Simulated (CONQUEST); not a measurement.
The system is ZnSe (Stilleite).

```xyz
4
Lattice="4.0076 0.0000 0.0000 0.0000 4.0076 0.0000 0.0000 0.0000 5.6676" Properties=species:S:1:pos:R:3 pbc="T T T"
Se    0.0000    2.0038    1.4169
Se    2.0038    0.0000    4.2507
Zn    0.0000    0.0000    0.0000
Zn    2.0038    2.0038    2.8338
```

* Program: CONQUEST 1.3
* Task: single point
* Functional: PBE
* Potentials or basis: PseudoDojo NC PBE, SZ, grid cutoff 120 Ha
* k mesh: 7 × 7 × 5
* Occupations: fermi-dirac, width 0.05 eV
* Spin: no spin polarisation

On this cell: pressure 11.9 GPa; largest force zero by symmetry; band gap on the k mesh 0.78 eV.

The same run follows on a disturbed copy (atoms moved at random, drawn with an rms of 0.05 Å):

```
Se Zn
1.0
     4.00760    0.00000    0.00000
     0.00000    4.00760    0.00000
     0.00000    0.00000    5.66760
Se Zn
2 2
Direct
  0.49962 0.99841 0.75082
  0.99962 0.49841 0.25082
  0.49894 0.49972 0.49108
  0.99894 0.99972 0.99108
```

**Question.** What changes?

**Answer.** The energy moves by +5.9 meV/atom; pressure 11.9 GPa; largest force 0.406 eV/Å; band gap on the k mesh 0.72 eV.

Forces on the atoms (eV/Å):
```
Se  -0.023  0.041 -0.401
Se  -0.023  0.041 -0.401
Zn   0.046 -0.025  0.403
Zn   0.046 -0.025  0.403
```

The forces don't sum to zero, so they hold noise of the program's grid.

Caveats: the atomic basis is small; an odd mesh through Γ misses points on the zone boundary, where band edges often lie; the basis of atomic orbitals isn't converged, which shifts pressures, moduli and gaps; the run breaks the cell's symmetry a little (some runs).

Time and hardware: of two timed runs behind this (PBE single point), the shorter took 9.8 s of wall time and the longer 11 s, on one thread of Intel Xeon 6975P-C (Granite Rapids). Launch command: `Conquest`. The hosts were shared with other jobs, which can slow a run.
